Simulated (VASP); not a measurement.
# ScAl2 (Fd-3m) in VASP: notebook

Runs on ScAl2. Level: PBE. Tasks: single point, relaxation of cell and atoms.

Program: VASP 6.6.1. These are calculated values, not measurements. Logs are shortened: lines on timing, memory, paths and dates and some standing lists are left out, and cuts for length are marked.

## 1. Starting point

Symmetry: Fd-3m, No. 227, cubic system. Conventional cell: a = 7.587 Å, b = 7.587 Å, c = 7.587 Å, α = 90.00°, β = 90.00°, γ = 90.00°. Sc (site symmetry -43m) is surrounded by 12 Al at 3.15 Å and 4 Sc at 3.29 Å. Al (site symmetry -3m) is surrounded by 6 Al at 2.68 Å.

The cell comes from a database or a generator and needn't be the stable form of this composition.

## 2. Single point, PBE

INCAR reads:

```
SYSTEM = ScAl2
ALGO = Fast
EDIFF = 1E-6
ENCUT = 520
GGA = PE
ISIF = 2
ISMEAR = 0
LASPH = .TRUE.
LCHARG = .FALSE.
LREAL = .FALSE.
LWAVE = .FALSE.
NBANDS = 26
NELM = 100
PREC = Accurate
SIGMA = 0.1
```

KPOINTS reads:

```
k-points
0
G
  10 10 10
  0 0 0
```

POSCAR reads:

```
ScAl2
1.0
    0.0000000000      3.7935619090      3.7935619090
    3.7935619090      0.0000000000      3.7935619090
    3.7935619090      3.7935619090      0.0000000000
Sc Al
2 4
Direct
    0.5000000000      0.5000000000      0.5000000000
    0.7500000000      0.7500000000      0.7500000000
    0.1250000000      0.1250000000      0.1250000000
    0.6250000000      0.1250000000      0.1250000000
    0.1250000000      0.6250000000      0.1250000000
    0.1250000000      0.1250000000      0.6250000000
```

Potentials or basis: VASP PAW PBE potentials, release 64 (Sc_sv, Al).

On the command line:

```bash
cat potpaw_PBE.64/Sc_sv/POTCAR potpaw_PBE.64/Al/POTCAR > POTCAR
mpirun -np 1 vasp_std > vasp.out
```

OUTCAR:

```text
SYSTEM = ScAl2
   EDIFF = 1E-6
   ENCUT = 520
   GGA = PE
   ISIF = 2
   ISMEAR = 0
   LASPH = .TRUE.
   LREAL = .FALSE.
   NELM = 100
   PREC = Accurate

 ion  position               nearest neighbor table
   1  0.500  0.500  0.500-   3 3.15   3 3.15   4 3.15   5 3.15   6 3.15   6 3.15   3 3.15   4 3.15
                             5 3.15   6 3.15   5 3.15   4 3.15   2 3.29   2 3.29   2 3.29   2 3.29
   2  0.750  0.750  0.750-   4 3.15   5 3.15   6 3.15   3 3.15   3 3.15   5 3.15   3 3.15   4 3.15
                             6 3.15   4 3.15   5 3.15   6 3.15   1 3.29   1 3.29   1 3.29   1 3.29
   3  0.125  0.125  0.125-   4 2.68   5 2.68   6 2.68   6 2.68   5 2.68   4 2.68   1 3.15   2 3.15
                             1 3.15   2 3.15   1 3.15   2 3.15
   4  0.625  0.125  0.125-   3 2.68   6 2.68   5 2.68   3 2.68   5 2.68   6 2.68   1 3.15   2 3.15
                             2 3.15   1 3.15   2 3.15   1 3.15
   5  0.125  0.625  0.125-   3 2.68   6 2.68   3 2.68   4 2.68   6 2.68   4 2.68   1 3.15   2 3.15
                             1 3.15   2 3.15   1 3.15   2 3.15
   6  0.125  0.125  0.625-   3 2.68   3 2.68   4 2.68   5 2.68   5 2.68   4 2.68   1 3.15   2 3.15
                             1 3.15   2 3.15   1 3.15   2 3.15

  LATTYP: Found a face centered cubic cell.
 ALAT       =     7.5871238180

  Lattice vectors:

 A1 = (   0.0000000000,   3.7935619090,   3.7935619090)
 A2 = (   3.7935619090,   0.0000000000,   3.7935619090)
 A3 = (   3.7935619090,   3.7935619090,   0.0000000000)

Analysis of symmetry for initial positions (statically):
=====================================================================
 Subroutine PRICEL returns:
 Original cell was already a primitive cell.

 Routine SETGRP: Setting up the symmetry group for a
 face centered cubic supercell.

 Subroutine GETGRP returns: Found 48 space group operations
 (whereof 24 operations were pure point group operations)
 out of a pool of 48 trial point group operations.

The static configuration has the point symmetry T_d .
 The point group associated with its full space group is O_h .

Analysis of symmetry for dynamics (positions and initial velocities):
=====================================================================
 Subroutine PRICEL returns:
 Original cell was already a primitive cell.

 Routine SETGRP: Setting up the symmetry group for a
 face centered cubic supercell.

 Subroutine GETGRP returns: Found 48 space group operations
 (whereof 24 operations were pure point group operations)
 out of a pool of 48 trial point group operations.

The dynamic configuration has the point symmetry T_d .
 The point group associated with its full space group is O_h .

 Subroutine INISYM returns: Found 48 space group operations
 (whereof 24 operations are pure point group operations),
 and found     1 'primitive' translations

----------------------------------------------------------------------------------------

                                     Primitive cell

  volume of cell :     109.1871

  direct lattice vectors                    reciprocal lattice vectors
     0.000000000  3.793561909  3.793561909    -0.131802251  0.131802251  0.131802251
     3.793561909  0.000000000  3.793561909     0.131802251 -0.131802251  0.131802251
     3.793561909  3.793561909  0.000000000     0.131802251  0.131802251 -0.131802251

  length of vectors
     5.364906701  5.364906701  5.364906701     0.228288196  0.228288196  0.228288196

  position of ions in fractional coordinates (direct lattice)
     0.500000000  0.500000000  0.500000000
     0.750000000  0.750000000  0.750000000
     0.125000000  0.125000000  0.125000000
     0.625000000  0.125000000  0.125000000
     0.125000000  0.625000000  0.125000000
     0.125000000  0.125000000  0.625000000

  ion indices of the primitive-cell ions
   primitive index   ion index
                 1           1
                 2           2
                 3           3
                 4           4
                 5           5
                 6           6

----------------------------------------------------------------------------------------

 KPOINTS: k-points

Automatic generation of k-mesh.
 Grid dimensions read from file:
 generate k-points for:   10   10   10

 Generating k-lattice:

  Cartesian coordinates                     Fractional coordinates (reciprocal lattice)
    -0.013180225  0.013180225  0.013180225     0.100000000  0.000000000  0.000000000
     0.013180225 -0.013180225  0.013180225     0.000000000  0.100000000  0.000000000
     0.013180225  0.013180225 -0.013180225     0.000000000  0.000000000  0.100000000

  Length of vectors
     0.022828820  0.022828820  0.022828820

  Shift w.r.t. Gamma in fractional coordinates (k-lattice)
     0.000000000  0.000000000  0.000000000

 Subroutine IBZKPT returns following result:
 ===========================================

 Found     47 irreducible k-points:

 Following reciprocal coordinates:
            Coordinates               Weight
  0.000000  0.000000  0.000000      1.000000
  0.100000  0.000000  0.000000      8.000000
  0.200000  0.000000  0.000000      8.000000
  0.300000  0.000000  0.000000      8.000000
  0.400000  0.000000  0.000000      8.000000
  0.500000  0.000000  0.000000      4.000000
[... 16 lines left out ...]
  0.300000  0.300000  0.000000      6.000000
  0.400000  0.300000  0.000000     24.000000
 [... further k-points ...]
   k-points           NKPTS =     47   k-points in BZ     NKDIM =     47   number of bands    NBANDS=     26
   number of dos      NEDOS =    301   number of ions     NIONS =      6
   total plane-waves  NPLWV =  64000
   dimension x,y,z NGX =    40 NGY =   40 NGZ =   40
   dimension x,y,z NGXF=    80 NGYF=   80 NGZF=   80
   ions per type =               2   4
   NGX,Y,Z   is equivalent  to a cutoff of  12.40, 12.40, 12.40 a.u.
   NGXF,Y,Z  is equivalent  to a cutoff of  24.79, 24.79, 24.79 a.u.
 SYSTEM =  ScAl2
   PREC   = accura    normal or accurate (medium, high low for compatibility)
   ISTART =      0    job   : 0-new  1-cont  2-samecut
   ICHARG =      2    charge: 1-file 2-atom 10-const
   ISPIN  =      1    spin polarized calculation?
   LNONCOLLINEAR =      F non collinear calculations
   LSORBIT =      F    spin-orbit coupling
   LASPH  =      T    aspherical Exc in radial PAW
   ENCUT  =  520.0 eV  38.22 Ry    6.18 a.u.   9.98  9.98  9.98*2*pi/ulx,y,z
   NELM   =    100;   NELMIN=  2; NELMDL= -5     # of ELM steps
   EDIFF  = 0.1E-05   stopping-criterion for ELM
   LREAL  =      F    real-space projection
   EDIFFG = 0.1E-04   stopping-criterion for IOM
   NSW    =      0    number of steps for IOM
   IBRION =     -1    ionic relax: 0-MD 1-quasi-New 2-CG
   NFREE  =      0    steps in history (QN), initial steepest desc. (CG)
   ISIF   =      2    stress and relaxation
   ISYM   =      2    0-nonsym 1-usesym 2-fastsym
   POTIM  = 0.5000    time-step for ionic-motion
   TEBEG  =    0.0;   TEEND  =   0.0 temperature during run
   PSTRESS=    0.0 pullay stress
   NELECT =      34.0000    total number of electrons
   NUPDOWN=      -1.0000    fix difference up-down
   EMIN   =  10.00;   EMAX   =-10.00  energy-range for DOS
   EFERMI =   0.00;   METHOD = LEGACY
   ISMEAR =     0;   SIGMA  =   0.10  broadening in eV -4-tet -1-fermi 0-gaus
   EFERMI_NEDOS =   21; number of points for ismear=-14 and -15
   IALGO  =     68    algorithm
   IMIX   =      4    mixing-type and parameters
     AMIX     =   0.40;   BMIX     =  1.00
     AMIX_MAG =   1.60;   BMIX_MAG =  1.00
  volume/ion in A,a.u.               =      18.20       122.81
  Fermi-wavevector in a.u.,A,eV,Ry     =   1.109628  2.096892 16.752495  1.231274
  Thomas-Fermi vector in A             =   2.246170
   LORBIT       =      0    0 simple, 1 ext, 2 COOP (PROOUT), +10 PAW based schemes
   GGA     = PE    functional components
   LHFCALC =     F    Hartree Fock is set to
   AEXX    =    0.0000 exact exchange contribution
   IVDW    =     0    specifies the selected vdW correction
   LEPSILON=     F    determine dielectric tensor
   LRPA    =     F    only Hartree local field effects (RPA)
 non-spin polarized calculation
 RMM-DIIS sequential band-by-band and
 Gauss-broadening in eV      SIGMA  =   0.10
  energy-cutoff  :      520.00
  volume of cell :      109.19
 maximum number of plane-waves:      2958
   NGX = 19   NGY = 19   NGZ = 19

 number of electron      33.9999993 magnetization

 Free energy of the ion-electron system (eV)
  ---------------------------------------------------
  ext. energy  EPLUGINS =         0.00000000
  ---------------------------------------------------
  free energy    TOTEN  =       -30.39626272 eV

  energy without entropy =      -30.37792053  energy(sigma->0) =      -30.38709162

 E-fermi :   6.4245     XC(G=0): -10.2686

 val. band max:        6.4231308645   @ k =  -0.4000   0.4000   0.0000
 cond. band min:       6.4790317831   @ k =  -0.2000   0.2000   0.0000
 fundamental gap:      0.0559009186
 Fermi energy:         6.4244591820

 k-point     1 :       0.0000    0.0000    0.0000
  band No.  band energies     occupation
      1     -42.9787      2.00000
      2     -42.9417      2.00000
      3     -21.6557      2.00000
      4     -21.6557      2.00000
      5     -21.6557      2.00000
      6     -21.5531      2.00000
[... 18 lines left out ...]
     25       9.7942      0.00000
     26       9.7947      0.00000

 k-point     2 :       0.1000    0.0000    0.0000
  band No.  band energies     occupation
      1     -42.9781      2.00000
      2     -42.9424      2.00000
      3     -21.6570      2.00000
      4     -21.6570      2.00000
      5     -21.6556      2.00000
      6     -21.5536      2.00000
[... 18 lines left out ...]
     25       9.6010      0.00000
     26       9.6264      0.00000

 k-point     3 :       0.2000    0.0000    0.0000
  band No.  band energies     occupation
      1     -42.9762      2.00000
      2     -42.9443      2.00000
      3     -21.6601      2.00000
      4     -21.6601      2.00000
      5     -21.6556      2.00000
      6     -21.5546      2.00000
[... 18 lines left out ...]
     25       9.4164      0.00000
     26       9.4851      0.00000

 k-point     4 :       0.3000    0.0000    0.0000
  band No.  band energies     occupation
      1     -42.9734      2.00000
      2     -42.9470      2.00000
      3     -21.6637      2.00000
      4     -21.6637      2.00000
      5     -21.6557      2.00000
      6     -21.5556      2.00000
[... 18 lines left out ...]
     25       9.3646      0.00000
     26       9.5580      0.00000

 k-point     5 :       0.4000    0.0000    0.0000
  band No.  band energies     occupation
      1     -42.9707      2.00000
      2     -42.9497      2.00000
      3     -21.6666      2.00000
      4     -21.6666      2.00000
      5     -21.6559      2.00000
      6     -21.5564      2.00000
[... 18 lines left out ...]
     25       9.3868      0.00000
     26       9.4428      0.00000

 k-point     6 :       0.5000    0.0000    0.0000
  band No.  band energies     occupation
      1     -42.9695      2.00000
      2     -42.9509      2.00000
      3     -21.6676      2.00000
      4     -21.6676      2.00000
      5     -21.6560      2.00000
      6     -21.5566      2.00000
[... 427 lines left out ...]
 k-point    21 :      -0.3000    0.2000    0.0000
  band No.  band energies     occupation
      1     -42.9695      2.00000
      2     -42.9509      2.00000
      3     -21.6771      2.00000
      4     -21.6676      2.00000
      5     -21.6413      2.00000
      6     -21.5697      2.00000
[... 18 lines left out ...]
     25       9.4379      0.00000
     26       9.8526      0.00000

 k-point    22 :      -0.2000    0.2000    0.0000
  band No.  band energies     occupation
      1     -42.9723      2.00000
      2     -42.9481      2.00000
      3     -21.6726      2.00000
      4     -21.6639      2.00000
      5     -21.6467      2.00000
      6     -21.5640      2.00000
[... 18 lines left out ...]
     25       9.5300      0.00000
     26       9.9234      0.00000

 k-point    23 :       0.3000    0.3000    0.0000
  band No.  band energies     occupation
      1     -42.9711      2.00000
      2     -42.9493      2.00000
      3     -21.6724      2.00000
      4     -21.6724      2.00000
      5     -21.6355      2.00000
      6     -21.5758      2.00000
[... 18 lines left out ...]
     25       9.4955      0.00000
     26       9.6919      0.00000

 k-point    24 :       0.4000    0.3000    0.0000
  band No.  band energies     occupation
      1     -42.9684      2.00000
      2     -42.9520      2.00000
      3     -21.6761      2.00000
      4     -21.6751      2.00000
      5     -21.6295      2.00000
      6     -21.5823      2.00000
[... 18 lines left out ...]
     25       9.6974      0.00000
     26      10.0369      0.00000

 [... further k-points ...]

------------------------ aborting loop because EDIFF is reached ----------------------------------------

  FORCE on cell =-STRESS in cart. coord.  units (eV):
  Direction    XX          YY          ZZ          XY          YZ          ZX
  --------------------------------------------------------------------------------------
  -------------------------------------------------------------------------------------
  Total       -0.0142693     -0.0142693     -0.0142693      0.0000000      0.0000000     -0.0000000
  in kB       -0.2093832     -0.2093832     -0.2093832      0.0000000      0.0000000     -0.0000000
  external PRESSURE =      -0.2093832 kB  Pullay stress =       0.0000000 kB

 VOLUME and BASIS-vectors are now :
 -----------------------------------------------------------------------------
  energy-cutoff  :      520.00
  volume of cell :      109.19
      direct lattice vectors                 reciprocal lattice vectors
     0.000000000  3.793561909  3.793561909    -0.131802251  0.131802251  0.131802251
     3.793561909  0.000000000  3.793561909     0.131802251 -0.131802251  0.131802251
     3.793561909  3.793561909  0.000000000     0.131802251  0.131802251 -0.131802251

 POSITION                                       TOTAL-FORCE (eV/Angst)
 -----------------------------------------------------------------------------------
      3.79356      3.79356      3.79356        -0.000000     -0.000000     -0.000000
      5.69034      5.69034      5.69034         0.000000      0.000000      0.000000
      0.94839      0.94839      0.94839         0.000000     -0.000000      0.000000
      0.94839      2.84517      2.84517         0.000000     -0.000000      0.000000
      2.84517      0.94839      2.84517         0.000000     -0.000000      0.000000
      2.84517      2.84517      0.94839         0.000000     -0.000000      0.000000
 -----------------------------------------------------------------------------------
    total drift:                               -0.000000     -0.000000      0.000000

  FREE ENERGIE OF THE ION-ELECTRON SYSTEM (eV)
  ---------------------------------------------------
  free  energy   TOTEN  =       -30.3962627219 eV

  energy  without entropy=      -30.3779205260  energy(sigma->0) =      -30.38709162
```

It took 1.9 min on 1 thread of AMD EPYC 9R45 (Zen 5), shared host; peak memory 0.27 GiB.

Results:

```
Free energy            : -30.3963 eV
Pressure               : 0.0 GPa
Band gap on the k mesh : none (metal or under the smearing width)
```

## 3. Relaxation of cell and atoms, PBE

This run uses another cell than the first one, of 17.97 Å³/atom, 0.987 times its volume.

INCAR reads:

```
PREC = Accurate
ENCUT = 600
EDIFF = 1E-6
ISMEAR = 0
SIGMA = 0.1
LREAL = F
LASPH = T
NELM = 60
ALGO = Fast
ISIF = 3
LWAVE = F
LCHARG = F
GGA = PE
IBRION = 2
NSW = 100
EDIFFG = -0.01
```

KPOINTS reads:

```
regular mesh
0
Gamma
  10 10 10
```

Changes to POSCAR since step 2:

```diff
@@ -2,5 +2,5 @@
 1.0
-    0.0000000000      3.7935619090      3.7935619090
-    3.7935619090      0.0000000000      3.7935619090
-    3.7935619090      3.7935619090      0.0000000000
+    0.0000000000      3.7776527400      3.7776527400
+    3.7776527400      0.0000000000      3.7776527400
+    3.7776527400      3.7776527400      0.0000000000
 Sc Al
```

Potentials or basis: VASP PAW PBE potentials, release 64 (Sc_sv, Al).

On the command line:

```bash
cat potpaw_PBE.64/Sc_sv/POTCAR potpaw_PBE.64/Al/POTCAR > POTCAR
mpirun -np 1 vasp_std > vasp.out
```

Run time: 7.7 min. Hardware: 1 thread of AMD EPYC 9R45 (Zen 5), shared host; peak memory 0.38 GiB.

The run converged. Its results:

- Free energy: -30.3969 eV
- Relaxed volume: 18.21 Å³/atom
- Relaxed cell: a = 5.366 Å, b = 5.366 Å, c = 5.366 Å, α = 60.00°, β = 60.00°, γ = 60.00°
- Space group after relaxing (to 0.05 Å): Fd-3m (No. 227)
- Energy gained by relaxing: 0.9 meV/atom
- Ionic steps: 3
- Pressure after relaxing: 0.0 GPa
- Band gap on the k mesh: none (metal or under the smearing width)

The path:
```csv
step,energy change (eV),largest force (eV/Å),pressure (GPa),volume (Å³)
1,0.0000,0.0000,1.22,107.82
2,-0.0039,0.0000,-0.56,109.97
3,-0.0052,0.0000,0.00,109.23
```

Final structure:
```
Sc Al
1.0
     0.00000    3.79409    3.79409
     3.79409    0.00000    3.79409
     3.79409    3.79409    0.00000
Sc Al
2 4
Direct
  0.50000 0.50000 0.50000
  0.75000 0.75000 0.75000
  0.12500 0.12500 0.12500
  0.62500 0.12500 0.12500
  0.12500 0.62500 0.12500
  0.12500 0.12500 0.62500
```

Levels at points of the mesh, in eV from the Fermi level:
| k point | band 14 | band 15 | band 16 | band 17 | band 18 | band 19 | band 20 | band 21 |
| --- | --- | --- | --- | --- | --- | --- | --- | --- |
| (0.00, 0.00, 0.00) | -2.43 | -2.43 | -2.43 | -1.68 | -1.68 | 0.34 | 2.07 | 2.07 |
| (0.50, 0.00, 0.00) | -1.87 | -1.87 | -0.34 | -0.14 | -0.14 | 1.64 | 1.64 | 1.92 |
| (0.50, 0.50, 0.00) | -3.52 | 0.26 | 0.26 | 0.66 | 0.81 | 0.81 | 1.02 | 1.03 |

## 4. Single point, PBE

This run uses another cell than the first one, of 17.97 Å³/atom, 0.987 times its volume.

INCAR reads:

```
SYSTEM = ScAl2
  ALGO = Fast
  EDIFF = 1E-7
  ENCUT = 520
  GGA = PE
  ISIF = 2
  ISMEAR = 0
  LASPH = .True.
  LCHARG = .False.
  LREAL = .False.
  LWAVE = .False.
  NBANDS = 26
  NELM = 60
  PREC = Accurate
  SIGMA = 0.1
```

KPOINTS reads:

```
k-points
0
Gamma
  4 4 4
  0 0 0
```

POSCAR is that of step 3.

On the command line:

```bash
cat potpaw_PBE.64/Sc_sv/POTCAR potpaw_PBE.64/Al/POTCAR > POTCAR
mpirun -np 1 vasp_std > vasp.out
```

Wall time 31 s (1 thread of AMD EPYC 9R45 (Zen 5), shared host); peak memory 0.2 GiB.

The run converged. Its results:

```yaml
Free_energy: -30.4999 eV
Pressure: 1.3 GPa
Band_gap_on_the_k_mesh: none (metal or under the smearing width)
```

Levels at points of the mesh, in eV from the Fermi level:
```tsv
k point	band 14	band 15	band 16	band 17	band 18	band 19	band 20	band 21
(0.00, 0.00, 0.00)	-2.52	-2.52	-2.52	-1.79	-1.79	0.27	2.02	2.02
(0.50, 0.00, 0.00)	-1.97	-1.97	-0.44	-0.24	-0.24	1.56	1.56	1.84
(0.50, 0.50, 0.00)	-3.64	0.16	0.16	0.57	0.57	0.73	0.73	0.95
```

Caveat: the k mesh is coarse (spacing up to 0.36 Å⁻¹), so the values aren't converged.

## 5. The runs side by side

| task | cell | k mesh | cutoff (eV) | mesh quality | gap on the mesh (eV) | pressure (GPa) |
| --- | --- | --- | --- | --- | --- | --- |
| single point | Fd-3m, 18.2 Å³/atom | 10 × 10 × 10 | 520 | not flagged | none | 0.0 |
| relaxation of cell and atoms | relaxed | 10 × 10 × 10 | 600 | not flagged | none | 0.0 |
| single point | Fd-3m, 17.97 Å³/atom | 4 × 4 × 4 | 520 | coarse | none | 1.3 |

Alike in all rows: level PBE; potentials or basis VASP PAW PBE potentials, release 64 (Sc_sv, Al); no spin polarisation; smearing gaussian 0.1 eV.

Caveats: some runs use coarse meshes.

Total energies depend on the potentials used, so only differences within one code and one set of settings carry meaning.
